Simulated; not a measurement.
Runs of the program on Nb2O5. The structure is monoclinic, space group C2/m (No. 12). Conventional cell: a = 13.007 Å, b = 3.859 Å, c = 4.019 Å, α = 90.00°, β = 90.84°, γ = 90.00°. Nb (site symmetry m) has 4 O at 1.80 to 2.01 Å as nearest neighbours. Around O (site symmetry m) lie 3 Nb at 2.01 to 2.21 Å. O (site symmetry 2/m) is surrounded by 2 Nb at 1.92 Å. O (site symmetry m) is surrounded by 1 Nb at 1.80 Å. The cell comes from a database or a generator and needn't be the stable form of this composition.

```csv
task,level,cell,k mesh,smearing,target pressure (GPa),points for each segment of the path,gap on the mesh (eV),pressure (GPa),relaxed volume (Å³/atom),largest force (eV/Å)
relaxation of cell and atoms,PBE,relaxed to 20 GPa,5 × 5 × 5,fermi-dirac 0.05 eV,20,-,(b),20.0,-,-
relaxation of cell and atoms,PBE,relaxed,5 × 5 × 5,fermi-dirac 0.05 eV,-,-,2.46,0.0,(c),-
single point,PBE,as given,7 × 7 × 7,gaussian 0.015 eV,-,-,2.27,-2.1,-,0.53
single point,PBE,as given,7 × 7 × 7,gaussian 0.011 eV,-,-,2.27,-2.1,-,0.53
band structure,PBE,as given,7 × 7 × 7,fermi-dirac 0.05 eV,-,10,2.27,-2.1,-,0.53
relaxation of cell and atoms,BLYP+D4,relaxed,7 × 7 × 7,fermi-dirac 0.05 eV,-,-,2.33,0.0,14.28,-
relaxation of cell and atoms,RPBE+D4,relaxed,7 × 7 × 7,fermi-dirac 0.05 eV,-,-,2.48,0.0,14.19,0.01
relaxation of cell and atoms,BLYP,relaxed,5 × 5 × 5,fermi-dirac 0.05 eV,-,-,(a),0.0,14.72,-
```

Alike in all rows: potentials or basis built-in PAW; no spin polarisation; cutoff (eV) 420.

Fill in the values left out.

(a) 2.45; (b) 2.39; (c) 14.35.

Caveats: odd divisions of the mesh miss points on the zone boundary, where band edges often lie, so the gap on the mesh can be too wide (some runs); the plane-wave basis is chosen anew once the cell has moved, so the energies of steps on either side of that aren't comparable (some runs); the PAW data sets come from PBE, with cores solved anew for the run's functional, which leaves a small shift of forces and pressure (some runs); the k mesh misses the band edges, so the gap on the mesh is wider than the one along the path (some runs).

A k mesh can miss the band edges, and the runs leave out spin-orbit coupling on Nb.

Wall time of the runs with 7 atoms in the input: PBE single point (2 runs), 5.8 to 7.1 s each; PBE band structure, 11 s; BLYP cell relaxation, 25 s; PBE cell relaxation (2 runs), 18 to 33 s each; BLYP+D4 cell relaxation, 57 s; RPBE+D4 cell relaxation, 57 s. They ran on 4 threads of Arm Neoverse V1. Launch command: `dft run input.yaml --threads 4 --pin off --max-ram 11264MiB --backend cpu --events-out ev --progress --plain --runs-dir out`. This isn't a like-for-like benchmark. The hosts were shared with other jobs. The program was a development build.
